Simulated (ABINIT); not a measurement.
# NbRu (C2/m) in ABINIT: settings compared, part 2 of 2

ABINIT 10.8.3 (patched build). Earlier steps stand in the parts before.

### 3 Single point, LDA

run.abi

```
# Pseudopotentials
pp_dirpath "./"
pseudos "Ru.GGA_PBE-JTH.xml, Nb.GGA_PBE-JTH.xml"

# Structure
acell 2.8467715676 2.8467715676 4.2371117851 Angstrom
rprim
     0.8180962879    -0.5750812670     0.0000000000
     0.8180962879     0.5750812670     0.0000000000
    -0.0034189726     0.0000000000     0.9999941553
ntypat 2
znucl 44 41
natom 2
typat 1 2
xred
     0.5000000000     0.5000000000     0.5000000000
     0.0000000000     0.0000000000     0.0000000000
chkprim 0
chksymtnons 0
tolsym 1.0e-6

# Plane-wave basis
ecut 19.0
pawecutdg 38.0

# k points
kptopt 1
ngkpt 10 10 6
nshiftk 1
shiftk 0.0 0.0 0.0

# Exchange and correlation
ixc 7

# Bands and occupations
nband 19
occopt 3
tsmear 0.05 eV

# SCF cycle
nstep 100
tolvrs 1.0e-9

# Output
iomode 3
prtwf 0
prtden 0
prteig 0
prtebands 0
```

Potentials or basis: JTH PAW PBE v2.0.

The run is started by

```console
> abinit run.abi > log 2>&1
```

It converged, with:

```yaml
Free_energy: -4179.6561 eV
Pressure: -14.4 GPa
Band_gap_on_the_k_mesh: none (metal or under the smearing width)
Valence_electrons_inside_the_program's_atomic_spheres: Ru 13.68; Nb 10.17
```

Stress tensor (GPa, compression positive):
```
-14.38   0.00   0.21
  0.00 -13.91   0.00
  0.21   0.00 -15.03
```

Levels at points of the mesh, in eV from the Fermi level:
```
           k point  band 11  band 12  band 13  band 14  band 15  band 16  band 17  band 18  band 19
(0.00, 0.00, 0.00)    -3.52    -2.48    -1.60    -0.61    -0.22     0.71     2.63     2.77     2.98
(0.50, 0.00, 0.00)    -2.96    -2.32    -2.05    -1.48    -0.65     0.15     2.25     3.42     3.74
(0.50, 0.50, 0.00)    -5.01    -3.89     1.07     1.21     1.57     2.51     3.54     4.39     5.44
(0.00, 0.00, 0.50)    -2.97    -1.83    -1.47    -0.90    -0.67    -0.36    -0.21     1.88     2.00
(0.50, 0.00, 0.50)    -3.43    -3.04    -0.16     0.55     1.21     1.91     2.20     3.01     3.32
(0.50, 0.50, 0.50)    -3.42    -2.89    -1.92    -1.06    -0.04     1.25     1.55     5.35     7.27
```

Caveat: the PAW data sets were made with another functional, which shifts forces and pressure a little.

### 4 Single point, PBEsol

Edit run.abi of step 3 so:

```diff
@@ -24,2 +24,3 @@
 pawecutdg 38.0
+pawxcdev 0
 
@@ -32,3 +33,3 @@
 # Exchange and correlation
-ixc 7
+ixc -116133
```

The run is started by

```console
> abinit run.abi > log 2>&1
```

It converged, with:

| Item | Value |
| --- | --- |
| Free energy | -4169.1820 eV |
| Pressure | -10.1 GPa |
| Band gap on the k mesh | none (metal or under the smearing width) |
| Valence electrons inside the program's atomic spheres | Ru 13.67; Nb 10.16 |

Stress tensor (GPa, compression positive):
```
-10.40   0.00   0.22
  0.00  -9.73   0.00
  0.22   0.00 -10.32
```

Levels at points of the mesh, in eV from the Fermi level:
| k point | band 12 | band 13 | band 14 | band 15 | band 16 | band 17 | band 18 | band 19 |
| --- | --- | --- | --- | --- | --- | --- | --- | --- |
| (0.00, 0.00, 0.00) | -2.48 | -1.60 | -0.60 | -0.22 | 0.72 | 2.59 | 2.80 | 3.01 |
| (0.50, 0.00, 0.00) | -2.33 | -2.05 | -1.49 | -0.65 | 0.15 | 2.26 | 3.45 | 3.75 |
| (0.50, 0.50, 0.00) | -3.90 | 1.02 | 1.21 | 1.58 | 2.53 | 3.55 | 4.39 | 5.45 |
| (0.00, 0.00, 0.50) | -1.84 | -1.47 | -0.90 | -0.67 | -0.36 | -0.21 | 1.89 | 2.02 |
| (0.50, 0.00, 0.50) | -3.04 | -0.15 | 0.55 | 1.17 | 1.86 | 2.21 | 3.04 | 3.35 |
| (0.50, 0.50, 0.50) | -2.90 | -1.94 | -1.06 | -0.03 | 1.26 | 1.57 | 5.36 | 7.23 |

Caveat: the PAW data sets were made with another functional, which shifts forces and pressure a little.

### 5 Single point, RPBE

Edit run.abi of step 4 so:

```diff
@@ -33,3 +33,3 @@
 # Exchange and correlation
-ixc -116133
+ixc 15
```

The run is started by

```console
> abinit run.abi > log 2>&1
```

The run converged. Its results:

```
Free energy                                           : -4164.9404 eV
Pressure                                              : 0.5 GPa
Band gap on the k mesh                                : none (metal or under the smearing width)
Valence electrons inside the program's atomic spheres : Ru 13.69; Nb 10.16
```

Stress tensor (GPa, compression positive):
```
-0.21  0.00  0.22
 0.00  0.99  0.00
 0.22  0.00  0.83
```

Levels at points of the mesh, in eV from the Fermi level:
| k point | band 11 | band 12 | band 13 | band 14 | band 15 | band 16 | band 17 | band 18 | band 19 |
| --- | --- | --- | --- | --- | --- | --- | --- | --- | --- |
| (0.00, 0.00, 0.00) | -3.50 | -2.48 | -1.60 | -0.60 | -0.22 | 0.72 | 2.62 | 2.80 | 3.01 |
| (0.50, 0.00, 0.00) | -2.98 | -2.33 | -2.04 | -1.46 | -0.66 | 0.14 | 2.26 | 3.44 | 3.76 |
| (0.50, 0.50, 0.00) | -5.01 | -3.90 | 1.05 | 1.20 | 1.58 | 2.52 | 3.54 | 4.33 | 5.39 |
| (0.00, 0.00, 0.50) | -2.96 | -1.83 | -1.47 | -0.93 | -0.68 | -0.37 | -0.18 | 1.87 | 2.01 |
| (0.50, 0.00, 0.50) | -3.42 | -3.04 | -0.15 | 0.55 | 1.21 | 1.87 | 2.20 | 3.04 | 3.34 |
| (0.50, 0.50, 0.50) | -3.43 | -2.87 | -1.95 | -1.05 | -0.04 | 1.25 | 1.58 | 5.30 | 7.23 |

Caveat: the PAW data sets were made with another functional, which shifts forces and pressure a little.

### 6 The reference run

An earlier run on the cell as given: functional PBEsol; potentials or basis JTH PAW PBE v2.0; cutoff 435 eV; k mesh 10 × 10 × 6; occupations fermi-dirac, width 0.05 eV; no spin polarisation.

* Pressure: -10.3 GPa
* Band gap on the k mesh: none (metal or under the smearing width)
* Valence electrons inside the program's atomic spheres: Ru 13.67; Nb 10.15

### 7 The runs side by side

| level | cutoff (eV) | fine-grid cutoff | gap on the mesh (eV) | pressure (GPa) |
| --- | --- | --- | --- | --- |
| PBE | 517 | 1034.03 eV | none | -2.8 |
| LDA | 517 | 1034.03 eV | none | -14.4 |
| PBEsol | 517 | 1034.03 eV | none | -10.1 |
| RPBE | 517 | 1034.03 eV | none | 0.5 |
| PBEsol | 435 | 870.764 eV | none | -10.3 |

Alike in all rows: task single point; potentials or basis JTH PAW PBE v2.0; no spin polarisation; cell as given; k mesh 10 × 10 × 6; smearing fermi-dirac 0.05 eV.

Every run on the cell as given and a fine mesh finds a metal. The pressure there spans -14.4 GPa (LDA) to 0.5 GPa (RPBE); a positive pressure means that this level wants a larger cell, a negative one a smaller.

Caveats: the PAW data sets were made with another functional, which shifts forces and pressure a little (some runs).

Total energies depend on the potentials used, so only differences within one code and one set of settings carry meaning.
